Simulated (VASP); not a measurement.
The system is ZrPt.

```
CELL_PARAMETERS angstrom
3.31000 0.00000 0.00000
0.00000 3.31000 0.00000
0.00000 0.00000 3.31000
ATOMIC_POSITIONS crystal
Pt 0.00000 0.00000 0.00000
Zr 0.50000 0.50000 0.50000
```

| Property | Result |
| --- | --- |
| Program | VASP 6.6.1 |
| Task | single point |
| Functional | PBE |
| Potentials or basis | VASP PAW PBE potentials, release 64 (Pt, Zr_sv) |
| Cutoff | 520 eV |
| k mesh | 8 × 8 × 8 |
| Occupations | fermi-dirac, width 0.05 eV |
| Spin | no spin polarisation |

On this cell: pressure 7.5 GPa; largest force zero by symmetry; band gap on the k mesh none (metal or under the smearing width).

The same run follows on a disturbed copy (atoms moved at random, drawn with an rms of 0.05 Å):

```
Pt Zr
1.0
     3.31000    0.00000    0.00000
     0.00000    3.31000    0.00000
     0.00000    0.00000    3.31000
Pt Zr
1 1
Direct
  0.99412 0.00159 0.00101
  0.49492 0.49540 0.49382
```

Problem. What does the disturbed cell give?

Solution. The energy (extrapolated to zero smearing) moves by +1.0 meV/atom; pressure 7.6 GPa; largest force 0.129 eV/Å; band gap on the k mesh none (metal or under the smearing width).

Forces on the atoms (eV/Å):
```
Pt   0.011 -0.084 -0.097
Zr  -0.011  0.084  0.097
```

Timing: of two timed runs behind this (PBE single point; inputs of 2 atoms), the shorter needed 18 s of wall time and the longer 1.8 min, on one MPI rank of Intel Xeon Platinum 8488C (Sapphire Rapids). Launch command: `mpirun -np 1 vasp_std > vasp.out`. The hosts were shared, so the times are rough.
